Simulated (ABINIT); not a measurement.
# BeCo (Pm-3m) in ABINIT: notebook

Runs on BeCo. Level: LDA+U. Tasks: single point, phonons.

All numbers are computed with ABINIT 10.8.3 (patched build); they aren't measurements. Logs are shortened: lines on timing, memory, paths and dates and some standing lists are left out, and cuts for length are marked. The log counts tension as positive stress, the text compression.

## (1) The cell of the first run

Symmetry: Pm-3m, No. 221, cubic system. The conventional cell has a = 2.640 Å, b = 2.640 Å, c = 2.640 Å, α = 90.00°, β = 90.00°, γ = 90.00°. Co (site symmetry m-3m) is surrounded by 8 Be at 2.29 Å. Be (site symmetry m-3m) has 8 Co at 2.29 Å as nearest neighbours.

## (2) Single point, LDA+U, collinear spin, ferromagnetic start (cell stretched)

Input file run.abi:

```
pp_dirpath "./"
pseudos "Co.LDA_PW-JTH.xml, Be.LDA_PW-JTH.xml"

acell 4.9894314268 4.9894314268 4.9894314268
rprim
     1.0000000000     0.0000000000     0.0000000000
     0.0000000000     1.0000000000     0.0000000000
     0.0000000000     0.0000000000     1.0000000000
ntypat 2
znucl 27 4
natom 2
typat 1 2
xcart
     2.4947157134     2.4947157134     2.4947157134
     0.0000000000     0.0000000000     0.0000000000
chkprim 0
chksymtnons 0
tolsym 1.0e-6

ecut 15.0
pawecutdg 30.0

kptopt 1
ngkpt 8 8 8
nshiftk 1
shiftk 0.0 0.0 0.0

ixc 7

nband 15
occopt 3
tsmear 0.00183747

nsppol 2
spinat
     0.0000000000     0.0000000000     2.0000000000
     0.0000000000     0.0000000000     0.0000000000

usepawu 2
lpawu 2 -1
upawu 7.0 0.0 eV
jpawu 0.0 0.0 eV

nstep 100
tolvrs 1.0e-9

iomode 3
prtwf 0
prtden 0
prteig 0
prtebands 0
```

Potentials or basis: JTH PAW LDA v2.0.

Launch:

```sh
> abinit run.abi > log 2>&1
```

run.abo:

```text
.Version 10.8.3 of ABINIT
 Symmetries : space group Pm -3 m (#221); Bravais cP (primitive cubic)
================================================================================
 Values of the parameters that define the memory need of the present run
     intxc =       0    ionmov =       0      iscf =      17    lmnmax =      18
     lnmax =       6     mgfft =      18  mpssoang =       3    mqgrid =    3001
     natom =       2  nloc_mem =       2    nspden =       2   nspinor =       1
    nsppol =       2      nsym =      48    n1xccc =       1    ntypat =       2
    occopt =       3   xclevel =       1
       mpw =         356          nfft =        5832          nkpt =          35
 PAW method is used; the additional fine FFT grid is defined by:
   mgfftf=        27    nfftf =     19683
================================================================================
================================================================================

--------------------------------------------------------------------------------
------------- Echo of variables that govern the present computation ------------
--------------------------------------------------------------------------------
 -outvars: echo values of preprocessed input variables --------
            acell      4.9894314268E+00  4.9894314268E+00  4.9894314268E+00 Bohr
              amu      5.89332000E+01  9.01218200E+00
          chkprim           0
      chksymtnons           0
             ecut      1.50000000E+01 Hartree
              ixc           7
         kptrlatt        8    0    0      0    8    0      0    0    8
          kptrlen      3.99154514E+01
            lpawu           2      -1
            natom           2
            nband          15
            ngfft          18      18      18
          ngfftdg          27      27      27
             nkpt          35
           nspden           2
           nsppol           2
            nstep         100
             nsym          48
           ntypat           2
           occopt           3
        pawecutdg      3.00000000E+01 Hartree
           prtden           0
        prtebands           0
           prteig           0
            prtwf           0
          spgroup         221
           spinat      0.0000000000E+00  0.0000000000E+00  2.0000000000E+00
                       0.0000000000E+00  0.0000000000E+00  0.0000000000E+00
           tolsym      1.00000000E-06
           tolvrs      1.00000000E-09
           tsmear      1.83747000E-03 Hartree
            typat      1  2
            upawu      2.57245255E-01  0.00000000E+00 Hartree
          usepawu           2
           useylm           1
           xangst      1.3201467023E+00  1.3201467023E+00  1.3201467023E+00
                       0.0000000000E+00  0.0000000000E+00  0.0000000000E+00
            xcart      2.4947157134E+00  2.4947157134E+00  2.4947157134E+00
                       0.0000000000E+00  0.0000000000E+00  0.0000000000E+00
[... 181 lines left out ...]
 frms,max,avg= 0.0000000E+00 0.0000000E+00   0.000E+00  0.000E+00  0.000E+00 h/b

 cartesian forces (eV/Angstrom) at end:
    1     -0.00000000000000    -0.00000000000000    -0.00000000000000
    2     -0.00000000000000    -0.00000000000000    -0.00000000000000
 frms,max,avg= 0.0000000E+00 0.0000000E+00   0.000E+00  0.000E+00  0.000E+00 e/A
 length scales=  4.989431426800  4.989431426800  4.989431426800 bohr
              =  2.640293404635  2.640293404635  2.640293404635 angstroms
 Fermi (or HOMO) energy (hartree) =   0.38607   Average Vxc (hartree)=  -0.44880
 Magnetization (Bohr magneton)=  1.30266656E-01
 Total spin up =  1.05651333E+01   Total spin down =  1.04348667E+01
 Eigenvalues (hartree) for nkpt=  35  k points, SPIN UP:
 kpt#   1, nband= 15, wtk=  0.00195, kpt=  0.0000  0.0000  0.0000 (reduced coord)
  -3.19084   -3.06337   -1.72689   -1.72689   -1.72689    0.04716    0.32174    0.32174
   0.35171    0.35171    0.35171    0.65925    0.65925    0.65925    0.94564
      occupation numbers for kpt#   1
   1.00000    1.00000    1.00000    1.00000    1.00000    1.00000    1.00000    1.00000
   1.00000    1.00000    1.00000    0.00000    0.00000    0.00000    0.00000
 prteigrs : prtvol=0 or 1, do not print more k-points.

 Eigenvalues (hartree) for nkpt=  35  k points, SPIN DOWN:
 kpt#   1, nband= 15, wtk=  0.00195, kpt=  0.0000  0.0000  0.0000 (reduced coord)
  -3.19097   -3.05784   -1.72151   -1.72151   -1.72151    0.04762    0.33668    0.33668
   0.34763    0.34763    0.34763    0.65918    0.65918    0.65918    0.95086
      occupation numbers for kpt#   1
   1.00000    1.00000    1.00000    1.00000    1.00000    1.00000    1.00000    1.00000
   1.00000    1.00000    1.00000    0.00000    0.00000    0.00000    0.00000
 prteigrs : prtvol=0 or 1, do not print more k-points.

--- !EnergyTerms
iteration_state     : {dtset: 1, }
comment             : Components of total free energy in Hartree
kinetic             :  1.38484210985809E+01
hartree             :  4.19211489080365E+01
xc                  : -4.01191235573012E+00
Ewald energy        : -9.76503072004712E+01
psp_core            :  3.11662871719581E+00
local_psp           : -1.37008169012058E+02
PAW spherical_terms :  1.86149361092396E+01
internal            : -1.61169253735206E+02
'-kT*entropy'       : -3.60127228780699E-04
total_energy        : -1.61169613862435E+02
total_energy_eV     : -4.38564861392633E+03
...

--- !EnergyTermsDC
iteration_state     : {dtset: 1, }
comment             : '"Double-counting" decomposition of free energy'
band_energy         : -1.96011557382613E+01
Ewald energy        : -9.76503072004712E+01
psp_core            :  3.11662871719581E+00
xc_dc               : -4.06855392085410E+01
PAW spherical_terms : -6.34885216523964E+00
internal            : -1.61169225595317E+02
'-kT*entropy'       : -3.60127228780699E-04
total_energy_dc     : -1.61169585722546E+02
total_energy_dc_eV  : -4.38564784820095E+03
...

--- !EnergyTermsWithPAWCore
iteration_state     : {dtset: 1, }
comment             : 'Components of total free energy, including PAW core contributions'
Total energy        : -1.40575434269402E+03
Total energy DC     : -1.40575431455413E+03
Total energy (eV)   : -3.82525243860121E+04
Total energy DC (eV): -3.82525236202867E+04
...

 Cartesian components of stress tensor (hartree/bohr^3)
  sigma(1 1)=  8.14803552E-04  sigma(3 2)=  0.00000000E+00
  sigma(2 2)=  8.14803552E-04  sigma(3 1)=  0.00000000E+00
  sigma(3 3)=  8.14803552E-04  sigma(2 1)=  0.00000000E+00

-Cartesian components of stress tensor (GPa)         [Pressure= -2.3972E+01 GPa]
- sigma(1 1)=  2.39723481E+01  sigma(3 2)=  0.00000000E+00
- sigma(2 2)=  2.39723481E+01  sigma(3 1)=  0.00000000E+00
- sigma(3 3)=  2.39723481E+01  sigma(2 1)=  0.00000000E+00

== END DATASET(S) ==============================================================
================================================================================

 -outvars: echo values of variables after computation  --------
            acell      4.9894314268E+00  4.9894314268E+00  4.9894314268E+00 Bohr
           etotal     -1.6116958572E+02
            fcart     -0.0000000000E+00 -0.0000000000E+00 -0.0000000000E+00
                      -0.0000000000E+00 -0.0000000000E+00 -0.0000000000E+00
           strten      8.1480355222E-04  8.1480355222E-04  8.1480355222E-04
                       0.0000000000E+00  0.0000000000E+00  0.0000000000E+00
           xangst      1.3201467023E+00  1.3201467023E+00  1.3201467023E+00
                       0.0000000000E+00  0.0000000000E+00  0.0000000000E+00
             xred      5.0000000000E-01  5.0000000000E-01  5.0000000000E-01
                       0.0000000000E+00  0.0000000000E+00  0.0000000000E+00
 Calculation completed.
```

Run time: 8.8 s. Hardware: 1 thread of Intel Xeon 6975P-C (Granite Rapids), shared host; peak memory 0.07 GiB.

What came out:

| Property | Result |
| --- | --- |
| Free energy | -4385.6478 eV |
| Band gap on the k mesh | none (metal or under the smearing width) |
| Net moment | 0.13 μB per cell |
| Site moments | Co +0.13; Be -0.00 μB |
| Valence electrons inside the program's atomic spheres | Co 15.60; Be 2.61 |

Eigenvalues of the final occupation matrices:
| site | spin | trace | eigenvalues |
| --- | --- | --- | --- |
| atom 1 | 1 | 3.51 | 0.52 0.52 0.82 0.82 0.82 |
| atom 1 | 2 | 3.38 | 0.45 0.45 0.83 0.83 0.83 |

Caveat: the cutoff is too short for stress, so the log's stress isn't used; the U is typed as a test and isn't derived for this compound. The state reached can hang on the start; a lower one may exist.

## (3) Phonons, LDA+U, collinear spin, ferromagnetic start (volume scaled by 1.04)

Input file run.abi:

```
# Datasets
ndtset 2

# Pseudopotentials
pp_dirpath "./"
pseudos "Co.LDA_PW-JTH.xml, Be.LDA_PW-JTH.xml"

# Structure
acell 4.9894314268 4.9894314268 4.9894314268
rprim
     1.0000000000     0.0000000000     0.0000000000
     0.0000000000     1.0000000000     0.0000000000
     0.0000000000     0.0000000000     1.0000000000
ntypat 2
znucl 27 4
natom 2
typat 1 2
chkprim 0
chksymtnons 0
tolsym 1.0e-6
xred
            1/2            1/2            1/2
            0.0            0.0            0.0

# Plane-wave basis
ecut 15.0
pawecutdg 30.0

# k points
ngkpt 10 10 10
nshiftk 1
shiftk 0.0 0.0 0.0

# Exchange and correlation
ixc 7

# Bands and occupations
nband 18
occopt 7
tsmear 0.136 eV

# Spin
nsppol 2
spinat
     0.0000000000     0.0000000000     2.0000000000
     0.0000000000     0.0000000000     0.0000000000

# DFT+U
usepawu 2
lpawu 2 -1
upawu 7.0 0.0 eV
jpawu 0.0 0.0 eV
dmatpuopt 3

# SCF cycle
nstep 80

# Output
prteig 0
prtebands 0
prtwf 0
prtden 0
prtpot 0

# Dataset 1: ground state
kptopt1 1
tolvrs1 1.0e-15
prtwf1 1
tolwfr1 1.0e-17
nbdbuf1 3

# Dataset 2: response at q = 0 to atomic displacements
rfphon2 1
rfatpol2 1 2
rfdir2 1 1 1
getwfk2 1
kptopt2 2
nqpt2 1
qpt2 0.0 0.0 0.0
tolvrs2 1.0e-11
```

Input file mrgddb.in:

```
merged_DDB
BeCo
2
runo_DS1_DDB
runo_DS2_DDB
```

Input file anaddb.abi:

```
ddb_filepath "merged_DDB"
output_file "anaddb.abo"
outdata_prefix "ana"
asr 1
chneut 0
dipdip 0
dieflag 0
enunit 0
eivec 1
nph1l 1
qph1l 0.0 0.0 0.0 1.0
```

Potentials or basis: JTH PAW LDA v2.0.

Launch:

```sh
> abinit run.abi > log 2>&1
> mrgddb < mrgddb.in > mrgddb.log 2>&1
> anaddb anaddb.abi > anaddb.log 2>&1
```

run.abo:

```text
.Version 10.8.3 of ABINIT
 DATASET    1 : space group Pm -3 m (#221); Bravais cP (primitive cubic)
================================================================================
 Values of the parameters that define the memory need for DATASET  1.
     intxc =       0    ionmov =       0      iscf =      17    lmnmax =      18
     lnmax =       6     mgfft =      18  mpssoang =       3    mqgrid =    3001
     natom =       2  nloc_mem =       2    nspden =       2   nspinor =       1
    nsppol =       2      nsym =      48    n1xccc =       1    ntypat =       2
    occopt =       7   xclevel =       1
       mpw =         357          nfft =        5832          nkpt =          56
 PAW method is used; the additional fine FFT grid is defined by:
   mgfftf=        27    nfftf =     19683
================================================================================
================================================================================

 DATASET    2 : space group Pm -3 m (#221); Bravais cP (primitive cubic)
================================================================================
 Values of the parameters that define the memory need for DATASET  2 (RF).
     intxc =       0      iscf =       7    lmnmax =      18     lnmax =       6
     mgfft =      18  mpssoang =       3    mqgrid =    3001     natom =       2
  nloc_mem =       2    nspden =       2   nspinor =       1    nsppol =       2
      nsym =      48    n1xccc =       1    ntypat =       2    occopt =       7
   xclevel =       1
      nfft =        5832          nkpt =         504
================================================================================
================================================================================

--------------------------------------------------------------------------------
------------- Echo of variables that govern the present computation ------------
--------------------------------------------------------------------------------
 -outvars: echo values of preprocessed input variables --------
            acell      4.9894314268E+00  4.9894314268E+00  4.9894314268E+00 Bohr
              amu      5.89332000E+01  9.01218200E+00
          chkprim           0
      chksymtnons           0
        dmatpuopt           3
             ecut      1.50000000E+01 Hartree
           getwfk1          0
           getwfk2          1
             iscf1         17
             iscf2          7
                       outvar_i_n : Printing only first  50 k-points.
              ixc           7
           jdtset        1    2
                       outvar_i_n : Printing only first  50 k-points.
           kptopt1          1
           kptopt2          2
         kptrlatt       10    0    0      0   10    0      0    0   10
          kptrlen      4.98943143E+01
            lpawu           2      -1
            natom           2
            nband1         18
            nband2         18
           nbdbuf1          3
           nbdbuf2          2
           ndtset           2
            ngfft          18      18      18
          ngfftdg          27      27      27
             nkpt1         56
             nkpt2        504
             nqpt1          0
             nqpt2          1
           nspden           2
[... 743 lines left out ...]
 Perturbation wavevector (in red.coord.)   0.000000  0.000000  0.000000
 Perturbation : displacement of atom   2   along direction   1
 Found     8 symmetries that leave the perturbation invariant.
 symkpt : the number of k-points, thanks to the symmetries,
 is reduced to   126 .

--------------------------------------------------------------------------------

--------------------------------------------------------------------------------

 dfpt_looppert : total number of electrons, from k and k+q
  fully or partially occupied states are    2.100000E+01 and    2.100000E+01.
 Initialisation of the first-order wave-functions :
  ireadwf=   0

--- !BeginCycle
iteration_state: {dtset: 2, }
solver: {iscf: 7, nstep: 80, nline: 4, wfoptalg: 10, }
tolerances: {tolvrs: 1.00E-11, }
...

     iter   2DEtotal(Ha)        deltaE(Ha) residm    vres2    difmagsph maxmagsph
-ETOT  1   21.913233549866     -2.462E+02 2.129E+01 9.580E+04 1.142E-05 1.142E-05
 ETOT  2   3.3050148739378     -1.861E+01 3.301E+00 9.019E+03 1.991E-05 8.492E-06
 ETOT  3   1.5596240196322     -1.745E+00 1.406E-01 6.451E+01 7.406E-06 1.289E-06
 ETOT  4   1.5470824441715     -1.254E-02 5.572E-03 5.012E-01 1.894E-06 6.051E-07
 ETOT  5   1.5469837475365     -9.870E-05 1.328E-04 2.372E-02 6.391E-07 4.456E-07
 ETOT  6   1.5470044152452      2.067E-05 6.870E-05 4.497E-02 1.964E-07 3.673E-07
 ETOT  7   1.5469776310456     -2.678E-05 1.417E-06 9.199E-05 2.243E-08 3.461E-07
 ETOT  8   1.5469774976962     -1.333E-07 6.449E-07 1.825E-05 1.592E-07 3.270E-07
 ETOT  9   1.5469774885485     -9.148E-09 1.092E-08 4.159E-06 1.006E-07 3.119E-07
 ETOT 10   1.5469774849209     -3.628E-09 5.033E-09 3.255E-08 7.056E-08 3.038E-07
 ETOT 11   1.5469774849043     -1.654E-11 1.255E-10 1.087E-09 6.659E-08 2.985E-07
 ETOT 12   1.5469774849040     -3.411E-13 5.512E-11 1.379E-10 7.034E-08 3.071E-07
 ETOT 13   1.5469774848998     -4.206E-12 1.446E-12 1.691E-11 4.167E-08 3.488E-07
 ETOT 14   1.5469774849051      5.343E-12 4.688E-13 4.213E-12 4.751E-08 3.963E-07

 At SCF step   14       vres2   =  4.21E-12 < tolvrs=  1.00E-11 =>converged.
 Integrated electronic and magnetization densities in atomic spheres:
 ------------------------------------------------------------------------------------------------------------
 Radius=ratsph(iatom), smearing ratsm=  0.0000. Diff(up-dn)=approximate z local magnetic moment.
    Atom    Radius    up_density   dn_density  Total(up+dn)  Diff(up-dn)
    1 Co   2.10903     0.000000    -0.000000     -0.000000     0.000000
    2 Be   1.60728     0.000000    -0.000000     -0.000000     0.000000
 ------------------------------------------------------------------------------------------------------------
  Sum:                 0.000000    -0.000000     -0.000000     0.000001
 Total magnetization (from the atomic spheres):                0.000001
 Total magnetization (exact up - dn):                          0.000000

================================================================================

 ----iterations are completed or convergence reached----

 Mean square residual over all n,k,spin=   22.849E-17; max=  46.881E-14

 2DEtotal=    0.1546977485E+01 Ha. Also 2DEtotal=    0.420954018556E+02 eV
    (2DErelax=   -2.6658444459E+02 Ha. 2DEnonrelax=    2.6813142208E+02 Ha)
    (  non-var. 2DEtotal :    1.5469814597E+00 Ha)

================================================================================

 ---- first-order wavefunction calculations are completed ----

 ==> Compute Derivative Database <==

  Dynamical matrix, in cartesian coordinates,
   if specified in the inputs, asr has been imposed
     j1       j2             matrix element
  dir pert dir pert     real part    imaginary part

   1    1   1    1         0.0607380773         0.0000000000
   1    1   1    2        -0.0607380773         0.0000000000

   2    1   2    1         0.0607380773         0.0000000000
   2    1   2    2        -0.0607380773         0.0000000000
[... 10 lines left out ...]
   3    2   3    1        -0.0607380434         0.0000000000
   3    2   3    2         0.0607380434         0.0000000000

  Phonon wavevector (reduced coordinates) :  0.00000  0.00000  0.00000
 Phonon energies in Hartree :
   0.000000E+00  0.000000E+00  0.000000E+00  2.064597E-03  2.064597E-03
   2.064597E-03
 Phonon frequencies in cm-1    :
   0.000000E+00  0.000000E+00  0.000000E+00  4.531267E+02  4.531267E+02
   4.531267E+02

== END DATASET(S) ==============================================================
================================================================================

 -outvars: echo values of variables after computation  --------
            acell      4.9894314268E+00  4.9894314268E+00  4.9894314268E+00 Bohr
           etotal1    -1.6116986684E+02
           etotal2     1.5469774849E+00
            fcart1    -0.0000000000E+00 -0.0000000000E+00 -0.0000000000E+00
                      -0.0000000000E+00 -0.0000000000E+00 -0.0000000000E+00
            fcart2     0.0000000000E+00  0.0000000000E+00  0.0000000000E+00
                       0.0000000000E+00  0.0000000000E+00  0.0000000000E+00
           strten1     8.3522722685E-04  8.3522722685E-04  8.3522722685E-04
                       0.0000000000E+00  0.0000000000E+00  0.0000000000E+00
           strten2     0.0000000000E+00  0.0000000000E+00  0.0000000000E+00
                       0.0000000000E+00  0.0000000000E+00  0.0000000000E+00
           xangst      1.3201467023E+00  1.3201467023E+00  1.3201467023E+00
                       0.0000000000E+00  0.0000000000E+00  0.0000000000E+00
             xred      5.0000000000E-01  5.0000000000E-01  5.0000000000E-01
                       0.0000000000E+00  0.0000000000E+00  0.0000000000E+00
 Calculation completed.
```

Wall time 1.7 min (1 thread of Intel Xeon 6975P-C (Granite Rapids), shared host); peak memory 0.29 GiB.

These settings aren't checked as converged: the numbers below hold their error.

Results:

* Free energy: -4385.6555 eV
* Band gap on the k mesh: none (metal or under the smearing width)
* Net moment: 0.00 μB per cell
* Highest phonon frequency at Γ: 453 cm⁻¹

Caveat: the cutoff is too short for stress, so the log's stress isn't used; the starting moments collapsed, and a magnetic state may lie lower; the U is typed as a test and isn't derived for this compound.
